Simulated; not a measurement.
## Straining CsH

All numbers below come from DFT PBE, scalar-relativistic, plane waves, PAW. Run with 420 eV cutoff, 6×6×6 k-mesh, Gaussian smearing of 0.02 eV, no spin polarisation.

Reference structure (relaxed):

```
Cs H
1.0
     3.85375    0.00000    0.00000
     0.00000    3.85375    0.00000
     0.00000    0.00000    3.85375
Cs H
1 1
Direct
  0.00000 0.00000 0.00000
  0.50000 0.50000 0.50000
```

Deformation: shear that moves c along a by the strain times its height over the a-b plane, the cell held and the atoms relaxed, all within the symmetry that the strain leaves. Energies are extrapolated to zero smearing. Gaps are Kohn–Sham gaps over the whole zone.

Spin-orbit coupling is left out, which matters for the bands and energies of heavy elements.

| strain (%) | ΔE (meV/atom) | a (Å) | b (Å) | c (Å) | gap (eV) |
| --- | --- | --- | --- | --- | --- |
| +0.0 | 0.0 | 3.854 | 3.854 | 3.854 | 2.61 |
| +1.5 | 0.1 | 3.854 | 3.854 | 3.854 | 2.61 |
| +3.0 | 0.3 | 3.854 | 3.854 | 3.855 | 2.61 |
| +4.5 | 0.7 | 3.854 | 3.854 | 3.858 | 2.60 |
| +6.0 | 1.2 | 3.854 | 3.854 | 3.861 | 2.59 |
| +9.0 | 2.7 | 3.854 | 3.854 | 3.869 | 2.52 |

Q: What stiffness (1/V) d²E/dε² at zero strain does a cubic fit over all points give?

A: A cubic fit gives (1/V) d²E/dε² = 4 GPa at zero strain (the shear constant for this plane and direction).

This CsCl-type form isn't the usual stable structure of the compound.

Time and hardware: 12 of the runs behind this (inputs of 2 atoms) needed 0.56 to 10 s of wall time each (median 3.3 s), on one thread (processor not recorded). Launch command of the longest: `dft run input.yaml --threads 1 --pin off --max-ram 1331MiB --backend cpu --events-out ev --progress --plain --runs-dir out`. The program was a development build.
